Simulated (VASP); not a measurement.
A run of VASP 6.6.1 is set up as follows.

File INCAR:

```
PREC = Accurate ; ENCUT = 520
EDIFF = 1E-7 ; ISMEAR = 0
SIGMA = 0.1 ; LREAL = F
LASPH = T ; NELM = 80
ALGO = Normal ; ISIF = 2
LWAVE = F ; LCHARG = F
GGA = PS ; NBANDS = 16
```

KPOINTS

```
Automatic mesh
0
Gamma
  6 6 6
```

The input POSCAR:

```
ScS
1.0
    0.0000000000      2.5830000000      2.5830000000
    2.5830000000      0.0000000000      2.5830000000
    2.5830000000      2.5830000000      0.0000000000
Sc S
1 1
Direct
    0.5000000000      0.5000000000      0.5000000000
    0.0000000000      0.0000000000      0.0000000000
```

Potentials or basis: VASP PAW PBE potentials, release 64 (Sc_sv, S).

Run with:

```console
$ cat potpaw_PBE.64/Sc_sv/POTCAR potpaw_PBE.64/S/POTCAR > POTCAR
$ mpirun -np 1 vasp_std > vasp.out
```

Question: Predict the pressure.

Answer: -0.9 GPa.

Question: What does it give for the band gap on the k mesh?

Answer: None (metal or under the smearing width).

Caveat: the PAW data sets were made with another functional, which shifts forces and pressure a little.

Cost: the PBEsol single point behind this (2 atoms in its input) took 12 s (wall time) on one MPI rank of Intel Xeon Platinum 8375C (Ice Lake). The host was shared with other jobs, which can slow a run.
